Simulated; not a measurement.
KCdF3, space group Pm-3m, a comparison of functionals at one structure

Run with the DFT code, driven from Python.

`xc_kcdf3.py`
```python
import dft as az
from tabulate import tabulate

lattice = az.Lattice.of(
    [4.38208902, 0.0, 0.0],
    [0.0, 4.38208902, 0.0],
    [0.0, 0.0, 4.38208902],
)
sites = [
    ('K', [0.0, 0.0, 0.0]),
    ('Cd', [0.5, 0.5, 0.5]),
    ('F', [0.0, 0.5, 0.5]),
    ('F', [0.5, 0.0, 0.5]),
    ('F', [0.5, 0.5, 0.0]),
]
crystal = az.Crystal(lattice=lattice)
for symbol, position in sites:
    crystal = crystal.atom(symbol, position)

model = (
    crystal.calculation()
    .basis(470)
    .kpoints(mesh=(4, 4, 4))
    .occupations(az.OccupationsMethod.FIXED)
    .scf(tolerance=1e-08)
    .forces()
    .stress()
)

rows = []
for value in ['lda', 'rpbe', 'pbesol', 'r2scan', 'blyp']:
    report = model.functional(value).run().report
    rows.append((value, report['free_energy_ev'] / len(report['lattice']['sites']), report['n_iterations'], sum(report['stress_gpa'][i][i] for i in range(3)) / 3, max(abs(f) for row in report['forces_ev_ang'] for f in row), report['n_kpoints']))

print(tabulate(rows, headers=['functional', 'F/atom (eV)', 'iterations', 'P (GPa)', 'max force (eV/A)', 'k-points'], floatfmt='.4f', tablefmt='simple'))
```

Output of `python xc_kcdf3.py`:
```text
DeckWarning: output.stress: scf.convergence.dr2_threshold = 1e-8 eV is looser than the 5e-10 eV advised for a printed stress (1e-10 eV for each atom of the cell: 5). What an SCF threshold leaves in a [...]
DeckWarning: basis.ecutwfc = 470 eV is below the records' recommended 500 eV, and the density's cutoff is lower with it unless basis.ecutrho_ratio is high enough to keep the records' density cutoff: compare with a run at a higher cutoff
functional      F/atom (eV)    iterations    P (GPa)    max force (eV/A)    k-points
------------  -------------  ------------  ---------  ------------------  ----------
lda              -2399.8012             8    -3.5214              0.0000          10
rpbe             -2447.9635             8     6.5604              0.0000          10
pbesol           -2421.0109             7     0.1379              0.0000          10
r2scan           -2448.9245             8     0.1677              0.0000          10
blyp             -2450.0137             7     5.0182              0.0000          10
```
(Warnings from the package without file and line, shortened.)

Caveats:
- The cutoff lies under the one recommended for these potentials in some of the runs.
- Under the recommended cutoff a pressure can be off by several GPa, even in sign.
- Forces vanish by symmetry here and test nothing.
- Pressure is positive in compression.
- This cell is a computed structure, which may not be the phase found in nature.
- Total energies of different functionals can't be compared; pressures, moments and gaps at this one structure can.
- Cost: about 15 core-seconds.

(Lines on the test bed's own set-up are left out of the output.)
